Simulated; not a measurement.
The same calculation of GaSe, space group R3m as a Python script and as an input file (unnamed code's Python interface).

The script, `optics_gase.py`:
```python
"""Independent-particle optical spectrum of GaSe."""

import dft as az
import numpy as np


def main() -> None:
    structure = (
        az.Lattice.of((1.88709, 1.089512, 8.704699), (-1.88709, 1.089512, 8.704699), (0.0, -2.179024, 8.704699))
        .atom("Ga", (0.953187, 0.953187, 0.953187))
        .atom("Ga", (0.04646, 0.04646, 0.04646))
        .atom("Se", (0.242328, 0.242328, 0.242328))
        .atom("Se", (0.424025, 0.424025, 0.424025))
    )

    job = (
        structure.calculation()
        .occupations("Fixed")
        .basis(510)
        .functional("LDA")
        .kpoints(mesh=(6, 6, 6))
        .pseudopotentials("paw")
        .optics(energy_step=0.05, nscf_kmesh=(8, 8, 8), broadening_width=0.3, scissors=1.5)
    )
    outcome = job.run()
    spectra = outcome.optics()
    energy, filling = np.asarray(spectra.photon_energy_ev), spectra.band_filling
    gapped = filling.kind == "insulating"
    eps1 = np.asarray(filling.eps1 if gapped else filling.eps1_interband)[:3].mean(axis=0)
    eps2 = np.asarray(filling.eps2 if gapped else filling.eps2_interband)[:3].mean(axis=0)
    print("filling:", filling.kind, "- valid up to", round(spectra.valid_up_to_ev, 2), "eV,", spectra.n_bands, "bands")
    top = min(12, spectra.valid_up_to_ev)
    # mean of xx, yy and zz; between bands only where the bands are partly filled
    print("E (eV)    eps1      eps2")
    for e in np.arange(0.5, top + 0.01, 0.5):
        print(f"{e:5.1f} {np.interp(e, energy, eps1):9.3f} {np.interp(e, energy, eps2):9.3f}")
    if gapped:
        print("eps_inf, bands beyond those summed included:", np.round(filling.eps_inf[:3], 3))
    print("f-sum electrons:", np.round(filling.get("f_sum_n_eff"), 3))


if __name__ == "__main__":
    main()
```

`python optics_gase.py` gives:
```text
filling: insulating - valid up to 6.29 eV, 35 bands
E (eV)    eps1      eps2
  0.5     6.052     0.000
  1.0     6.172     0.000
  1.5     6.391     0.000
  2.0     6.750     0.000
  2.5     7.370     0.071
  3.0     8.114     0.365
  3.5     9.341     0.794
  4.0    11.101     2.147
  4.5    12.038     5.168
  5.0    12.794     8.190
  5.5    10.261    17.218
  6.0    -1.525    15.448
eps_inf, bands beyond those summed included: [6.723 6.723 6.097]
f-sum electrons: [13.959 13.959 11.785]
```

`input.yaml`:
```yaml
crystal:
  lattice:
    - [1.88709, 1.089512, 8.704699]
    - [-1.88709, 1.089512, 8.704699]
    - [0.0, -2.179024, 8.704699]
  atoms:
    - { symbol: Ga, position: [0.953187, 0.953187, 0.953187] }
    - { symbol: Ga, position: [0.04646, 0.04646, 0.04646] }
    - { symbol: Se, position: [0.242328, 0.242328, 0.242328] }
    - { symbol: Se, position: [0.424025, 0.424025, 0.424025] }
basis:
  ecutwfc: 510.0
kpoints:
  mp_grid:
    grid: [6, 6, 6]
hamiltonian:
  xc: lda
  pseudopotentials:
    kind: paw
scf:
  occupations:
    method: fixed
output:
  optics:
    de: 0.05
    sigma: 0.3
    scissors: 1.5
    nscf_kmesh:
      grid: [8, 8, 8]
```

Reading the output:
- The empty bands are shifted up by the scissors value typed.
- Averages over directions belong to no single polarisation, least of all in layered crystals.
- This cell is a computed structure, which may not be the phase found in nature.
- Independent-particle spectra on Kohn-Sham bands hold no excitons, and semilocal gaps are too small.
- Processor time in the engine: 3.1 min on 1 thread of Intel(R) Xeon(R) Processor @ 2.30GHz, with other jobs on the host, peak memory 1.2 GiB.
